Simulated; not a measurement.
# Band gap of BeTe (F-43m) from density functionals to GW

Aim: the gap of BeTe (F-43m) at several levels of theory on one structure, with the time that each takes.

Program: an electronic-structure code. Level of theory: density functionals, hybrids and G0W0, plane waves, PAW. Results are calculated unless marked as measured.

**What was measured.**

- Gap 2.8 eV: absolute (indirect, Gamma to X) gap, second literature value; film (quoted from earlier experiment) (quoted in “The band structure of BeTe - a combined experimental and theoretical study”, 1997, arxiv:cond-mat/9712266).

- Gap 2.7 eV: absolute (indirect, Gamma to X) gap; bulk crystal (quoted from earlier experiment) (quoted in “The band structure of BeTe - a combined experimental and theoretical study”, 1997, arxiv:cond-mat/9712266).

Most raw output is cut from this account.

In doubt: masses and optical values from hybrid runs of this build are listed as unsure (steps 10, 11), which bears on the screening that GW takes from such a start.

## (1) Starting point

It takes space group F-43m (No. 216, cubic). The conventional cell has a = 5.663 Å, b = 5.663 Å, c = 5.663 Å, α = 90.00°, β = 90.00°, γ = 90.00°. Nearest to Be lie 4 Te at 2.45 Å. Te has 4 Be at 2.45 Å nearest. Farther neighbours and most contacts between anions are not listed.

The cell and positions are those that the Materials Project relaxed with its own functionals (PBE, PBE+U or r2SCAN), kept fixed. Spin-orbit coupling is left out unless a step names it.

The logs state that the PAW files were generated under PBE.

## (2) LDA on the 8×8×8 mesh

This step: DFT, LDA, plane waves, PAW; PAW set soft_1.

File input.yaml:

```yaml
crystal:
  lattice:
    - [0.0, 2.8314587876, 2.8314587876]
    - [2.8314587876, 0.0, 2.8314587876]
    - [2.8314587876, 2.8314587876, 0.0]
  atoms:
    - { symbol: Be, position: [0.0, 0.0, 0.0] }
    - { symbol: Te, position: [0.75, 0.75, 0.75] }
kpoints:
  mp_grid: { grid: [8, 8, 8] }
  band_path:
    path:
      - [0.0, 0.0, 0.0]
      - [-0.5, -0.5, 0.0]
      - [-0.375, -0.375, 0.25]
      - [-0.375, 0.0, 0.375]
      - [0.0, 0.0, 0.5]
      - [-0.5, -0.25, 0.25]
    npoints: 1
hamiltonian:
  xc: lda
  pseudopotentials: { kind: paw, paw: { folder: soft_1 }, xc_functional: pbe }
scf:
  occupations: { method: fixed }
  n_extra_bands: 4
output:
  eigenvalues: true
```

Run with:

```bash
$ dft run input.yaml --threads 3 --pin off --max-ram 92160MiB --backend cuda --events-out ev --progress --plain --runs-dir out --devices 1 --max-vram 13GiB
```

Wall time 10 s (1 × NVIDIA H100 80GB HBM3 (shared by 6 runs) with 3 threads of AMD EPYC 7R13 (Zen 3), shared host); peak memory 0.86 GiB; 6.3 s of CPU time.

Numbers from this step:

* gap: 1.924 eV
* valence top at: Γ
* conduction bottom at: X
* least direct gap: 3.570 eV

Over mesh and listed points the gap is 1.924 eV, from k = Γ to k = (-0.500, -0.500, 0.000). The least direct gap found is 3.570 eV, at k = Γ.

## (3) PBE on the 8×8×8 mesh

Levels along a band path and on the mesh show where this functional puts the band edges.

This step: DFT, PBE, plane waves, PAW; PAW set soft_1.

File input.yaml:

```yaml
crystal:
  lattice:
    - [0.0, 2.8314587876, 2.8314587876]
    - [2.8314587876, 0.0, 2.8314587876]
    - [2.8314587876, 2.8314587876, 0.0]
  atoms:
    - { symbol: Be, position: [0.0, 0.0, 0.0] }
    - { symbol: Te, position: [0.75, 0.75, 0.75] }
kpoints:
  mp_grid: { grid: [8, 8, 8] }
  band_path:
    path:
      - [[0.0, 0.0, 0.0], [-0.5, -0.5, 0.0], [-0.375, -0.375, 0.25]]
      - [[-0.375, 0.0, 0.375], [0.0, 0.0, 0.0], [0.0, 0.0, 0.5], [-0.5, -0.25, 0.25], [-0.5, -0.5, 0.0]]
    npoints: 10
hamiltonian:
  xc: pbe
  pseudopotentials: { kind: paw, paw: { folder: soft_1 } }
scf:
  occupations: { method: fermi_dirac, width: 0.02 }
  n_extra_bands: 4
output:
  eigenvalues: true
  write_density: true
  write_potential: true
  elf: true
  volumetric_format: npy
```

Wall time 6.4 s (1 × NVIDIA H100 80GB HBM3 (shared by 6 runs) with 3 threads); peak memory 0.9 GiB; 3.6 s of CPU time.

This step gave:

```
filled bands         : 9
gap                  : 2.026 eV
valence top at       : Γ
conduction bottom at : X
least direct gap     : 3.641 eV
```

Over mesh and path the gap is 2.026 eV, from k = Γ to k = (-0.500, -0.500, 0.000). The least direct gap found is 3.641 eV, at k = Γ. PBE against LDA: 2.026 − 1.924 = +0.102 eV, with the same mesh, files and cutoff, and both edges at the same k points.

## (4) PBE+SOC on the 8×8×8 mesh

This run has two-component orbitals with spin-orbit coupling.

This step: DFT, PBE with spin-orbit coupling, plane waves, PAW; PAW set soft_1.

File input.yaml:

```yaml
crystal:
  lattice:
    - [0.0, 2.8314587876, 2.8314587876]
    - [2.8314587876, 0.0, 2.8314587876]
    - [2.8314587876, 2.8314587876, 0.0]
  atoms:
    - { symbol: Be, position: [0.0, 0.0, 0.0] }
    - { symbol: Te, position: [0.75, 0.75, 0.75] }
kpoints:
  mp_grid: { grid: [8, 8, 8] }
  band_path:
    path:
      - [0.0, 0.0, 0.0]
      - [-0.5, -0.5, 0.0]
      - [-0.375, -0.375, 0.25]
      - [-0.375, 0.0, 0.375]
      - [0.0, 0.0, 0.5]
      - [-0.5, -0.25, 0.25]
    npoints: 1
hamiltonian:
  xc: pbe
  pseudopotentials: { kind: paw_fr, paw: { folder: soft_1 } }
scf:
  occupations: { method: fixed }
  n_extra_bands: 8
magnetization:
  noncollinear: true
  spin_orbit: true
output:
  eigenvalues: true
```

Wall time 11 s (1 × NVIDIA H100 80GB HBM3 (shared by 6 runs) with 3 threads); peak memory 0.9 GiB; 20 s of CPU time.

Numbers from this step:

* gap: 1.736 eV
* valence top at: Γ
* conduction bottom at: X
* least direct gap: 3.312 eV

Over mesh and listed points the gap is 1.736 eV, from k = Γ to k = (-0.500, -0.500, 0.000). The least direct gap found is 3.312 eV, at k = Γ. PBE+SOC against PBE: 1.736 − 2.026 = −0.290 eV, with the same mesh, set of files (read in its fully relativistic form for the spin-orbit run) and cutoff, and both edges at the same k points. The spin-orbit run sees mesh and listed points alone, so its gap is an upper bound: the coupling can move an edge off these points, the more so as this crystal has no centre of inversion, and the change over the zone, its sign included where it is small, is not known.

## (5) r2SCAN on the 8×8×8 mesh

r2SCAN is a meta-GGA: it depends on the kinetic-energy density as well as on the density and its gradient.

This step: DFT, r2SCAN, plane waves, PAW; PAW set soft_1.

input.yaml, the sections that differ from step 4:

```yaml
hamiltonian:
  xc: r2scan
  pseudopotentials: { kind: paw, paw: { folder: soft_1 } }
scf:
  occupations: { method: fixed }
  n_extra_bands: 4
output:
  eigenvalues: true
  write_density: true
  write_potential: true
  elf: true
  volumetric_format: npy
# crystal, kpoints: as in step 4
# magnetization: removed
```

It took 7.9 s on 1 × NVIDIA H100 80GB HBM3 (shared by 6 runs) with 3 threads; peak memory 0.92 GiB; 4.4 s of CPU time.

Numbers from this step:

| Property | Result |
| --- | --- |
| gap | 2.385 eV |
| valence top at | Γ |
| conduction bottom at | X |
| least direct gap | 4.045 eV |

Over mesh and listed points the gap is 2.385 eV, from k = Γ to k = (-0.500, -0.500, 0.000). The least direct gap found is 4.045 eV, at k = Γ. r2SCAN against PBE: 2.385 − 2.026 = +0.359 eV. The runs also differ in plane-wave cutoff (420 eV and 500 eV), so how much of this comes from the functional alone is not known.

## (6) HSE06 on the 4×4×4 mesh

HSE06 mixes in a quarter of exact exchange at short range.

This step: DFT, HSE06, plane waves, PAW; PAW set soft_1.

input.yaml, the sections that differ from step 5:

```yaml
kpoints:
  mp_grid: { grid: [4, 4, 4] }
  band_path:
    path:
      - [0.0, 0.0, 0.0]
      - [-0.5, -0.5, 0.0]
      - [-0.375, -0.375, 0.25]
      - [-0.375, 0.0, 0.375]
      - [0.0, 0.0, 0.5]
      - [-0.5, -0.25, 0.25]
    npoints: 1
hamiltonian:
  xc: hse06
  pseudopotentials: { kind: paw, paw: { folder: soft_1 } }
output:
  eigenvalues: true
# crystal, scf: as in step 5
```

Wall time 17 s (1 × NVIDIA H100 80GB HBM3 (shared by 6 runs) with 3 threads); peak memory 1 GiB; 12 s of CPU time.

This step gave:

- gap: 2.715 eV
- valence top at: Γ
- conduction bottom at: X
- least direct gap: 4.491 eV
- exact-exchange fraction: 0.25

Over mesh and listed points the gap is 2.715 eV, from k = Γ to k = (-0.500, -0.500, 0.000). The least direct gap found is 4.491 eV, at k = Γ. HSE06 against PBE: 2.715 − 2.026 = +0.689 eV. The runs also differ in mesh (8×8×8 and 4×4×4), so how much of this comes from the functional alone is not known.

## (7) PBE0 on the 4×4×4 mesh

PBE0 mixes in a quarter of exact exchange at all distances.

This step: DFT, PBE0, plane waves, PAW; PAW set soft_1.

input.yaml, as its differences from that of step 6:

```diff
@@ -20,3 +20,3 @@
 hamiltonian:
-  xc: hse06
+  xc: pbe0
   pseudopotentials: { kind: paw, paw: { folder: soft_1 } }
```

Wall time 17 s (1 × NVIDIA H100 80GB HBM3 (shared by 6 runs) with 3 threads); peak memory 1 GiB; 12 s of CPU time.

This step gave:

```
gap                     : 3.386 eV
valence top at          : Γ
conduction bottom at    : X
least direct gap        : 5.186 eV
exact-exchange fraction : 0.25
```

Over mesh and listed points the gap is 3.386 eV, from k = Γ to k = (-0.500, -0.500, 0.000). The least direct gap found is 5.186 eV, at k = Γ. PBE0 against HSE06: 3.386 − 2.715 = +0.671 eV, with the same mesh, files and cutoff, and both edges at the same k points.

## (8) DDH-PBE0 on the 4×4×4 mesh

The input asks for a share of exact exchange of one over the crystal's ε∞, which the program works out first.

This step: DFT, dielectric-dependent PBE0 (fraction 1/eps_inf of PBE), plane waves, PAW; PAW set soft_1.

input.yaml, as its differences from that of step 7:

```diff
@@ -8,2 +8,3 @@
     - { symbol: Te, position: [0.75, 0.75, 0.75] }
+  host: atoms
 kpoints:
@@ -20,3 +21,6 @@
 hamiltonian:
-  xc: pbe0
+  xc:
+    exchange: pbe
+    correlation: pbe
+    exx: { coeff: inverse_dielectric }
   pseudopotentials: { kind: paw, paw: { folder: soft_1 } }
```

The job ended after 25 s (1 × NVIDIA H100 80GB HBM3 (shared by 6 runs) with 3 threads; peak memory 1.1 GiB).

Numbers from this step:

| Property | Result |
| --- | --- |
| gap | 2.749 eV |
| valence top at | Γ |
| conduction bottom at | X |
| least direct gap | 4.461 eV |
| exact-exchange fraction | 0.1348 |

Over mesh and listed points the gap is 2.749 eV, from k = Γ to k = (-0.500, -0.500, 0.000). The least direct gap found is 4.461 eV, at k = Γ. DDH-PBE0 against PBE0: 2.749 − 3.386 = −0.637 eV, with the same mesh, files and cutoff, and both edges at the same k points.

## (9) G0W0@PBE, 6×6×6 mesh, 291 empty bands, screening to 200 eV, PAW set soft_1 files

G0W0 replaces the xc potential by a self-energy built once from the orbitals of the start. Levels are corrected in the window of bands that the input names, at points of the mesh.

This step: G0W0 on PBE, plane waves, PAW; PAW set soft_1.

File input.yaml:

```yaml
crystal:
  lattice:
    - [0.0, 2.8314587876, 2.8314587876]
    - [2.8314587876, 0.0, 2.8314587876]
    - [2.8314587876, 2.8314587876, 0.0]
  atoms:
    - { symbol: Be, position: [0.0, 0.0, 0.0] }
    - { symbol: Te, position: [0.75, 0.75, 0.75] }
kpoints:
  mp_grid: { grid: [6, 6, 6] }
hamiltonian:
  xc: pbe
  pseudopotentials: { kind: paw, paw: { folder: soft_1 } }
scf:
  occupations: { method: fixed }
gw:
  n_empty_bands: 291
  ecut_chi: 200.0
  qp_bands: [v2, c2]
  qp_kpoints: band_edges
  screening: { model: contour_deformation }
```

It took 35 s on 1 × NVIDIA H100 80GB HBM3 (shared by 6 runs) with 3 threads; peak memory 1.3 GiB; 53 s of CPU time.

This step gave:

```yaml
bands_summed: 300
rpa_eps_infinity_on_this_mesh_eigenvalues: 7.331, 7.331, 7.331
plane_waves_in_the_screening_matrix: 283
g0w0_gap_over_the_corrected_points: 2.914 eV
k_of_the_valence_top: 0, 0, 0
k_of_the_conduction_bottom: 0, -0.5, -0.5
starting_gap_on_the_mesh: 2.025 eV
z_at_the_valence_top: 0.7906
z_at_the_conduction_bottom: 0.8033
least_direct_g0w0_gap_over_the_corrected_points: 4.764 eV
```

Over 7 of 16 irreducible mesh points the G0W0 gap is 2.914 eV, from k = Γ to k = (0.000, -0.500, -0.500). The PBE gap of this run on the mesh is 2.025 eV. The two states that bound the G0W0 gap lie that far apart at the start, so the correction of the gap is 2.914 − 2.025 = +0.889 eV.

## (10) G0W0@HSE06, 6×6×6 mesh, 135 empty bands, screening to 120 eV, PAW set soft_1 files

This step: G0W0 on HSE06, plane waves, PAW; PAW set soft_1.

input.yaml, as its differences from that of step 9:

```diff
@@ -11,3 +11,3 @@
 hamiltonian:
-  xc: pbe
+  xc: hse06
   pseudopotentials: { kind: paw, paw: { folder: soft_1 } }
@@ -16,4 +16,4 @@
 gw:
-  n_empty_bands: 291
-  ecut_chi: 200.0
+  n_empty_bands: 135
+  ecut_chi: 120
   qp_bands: [v2, c2]
```

Elapsed: 39 s, on 1 × NVIDIA H100 80GB HBM3 (shared by 6 runs) with 3 threads; peak memory 1.3 GiB; 45 s of CPU time.

This step gave:

* bands summed: 144
* RPA ε∞ on this mesh (eigenvalues): 6.008, 6.008, 6.008
* plane waves in the screening matrix: 137
* G0W0 gap over the corrected points: 3.113 eV
* k of the valence top: 0, 0, 0
* k of the conduction bottom: 0, -0.5, -0.5
* starting gap on the mesh: 2.701 eV
* Z at the valence top: 0.8121
* Z at the conduction bottom: 0.8233
* least direct G0W0 gap over the corrected points: 5.022 eV

Over 7 of 16 irreducible mesh points the G0W0 gap is 3.113 eV, from k = Γ to k = (0.000, -0.500, -0.500). The HSE06 gap of this run on the mesh is 2.701 eV. The two states that bound the G0W0 gap lie that far apart at the start, so the correction of the gap is 3.113 − 2.701 = +0.412 eV. G0W0@HSE06 against G0W0@PBE with 144 bands (a further run, in the table below): 3.113 − 2.829 = +0.284 eV, with the same mesh, files and cutoffs, and both edges at the same k points.

## (11) G0W0@PBE0, 6×6×6 mesh, 135 empty bands, screening to 120 eV, PAW set soft_1 files

This step: G0W0 on PBE0, plane waves, PAW; PAW set soft_1.

input.yaml, as its differences from that of step 10:

```diff
@@ -11,3 +11,3 @@
 hamiltonian:
-  xc: hse06
+  xc: pbe0
   pseudopotentials: { kind: paw, paw: { folder: soft_1 } }
```

Wall time 43 s (1 × NVIDIA H100 80GB HBM3 (shared by 6 runs) with 3 threads); peak memory 1.3 GiB; 41 s of CPU time.

This step gave:

| Item | Value |
| --- | --- |
| bands summed | 144 |
| RPA ε∞ on this mesh (eigenvalues) | 5.458, 5.458, 5.458 |
| plane waves in the screening matrix | 137 |
| G0W0 gap over the corrected points | 3.278 eV |
| k of the valence top | 0, 0, 0 |
| k of the conduction bottom | 0, -0.5, -0.5 |
| starting gap on the mesh | 3.353 eV |
| Z at the valence top | 0.8234 |
| Z at the conduction bottom | 0.8338 |
| least direct G0W0 gap over the corrected points | 5.208 eV |

Over 7 of 16 irreducible mesh points the G0W0 gap is 3.278 eV, from k = Γ to k = (0.000, -0.500, -0.500). The PBE0 gap of this run on the mesh is 3.353 eV. The two states that bound the G0W0 gap lie that far apart at the start, so the correction of the gap is 3.278 − 3.353 = −0.075 eV. G0W0@PBE0 against G0W0@HSE06 with 144 bands: 3.278 − 3.113 = +0.165 eV, with the same mesh, files and cutoffs, and both edges at the same k points.

[end of part 1 of 2]

[Paths, hosts, dates, memory and timing lines, banners, echoed tables and standing remarks are left out of the program output.]

[Logs are printed without paths, hosts, clocks, repeated set-up lines and the standing remarks that a program may print on its own settings, such as how far it seeks lower states.]

[Runs of the session that timed out or met a known fault of the program may be left out.]

[Cells called generated may have been cut or substituted from an entry of the Crystallography Open Database or the Materials Project.]

[Hosts, paths, dates, database ids (printed as entryN), source tags and the programs' standing remarks are cut or masked in the printed files.]

[Where an RPA ε∞ is given, it is that of the G0W0 mesh and is not shown converged in it. Names of k-points follow the symmetry that the program found, which can be lower than the space group named. Band edges on a path are those of the sampled points; other points can move an edge, and change direct to indirect where valleys lie close.]

[Hybrid gaps are those of their k-mesh and are not shown converged in it.]
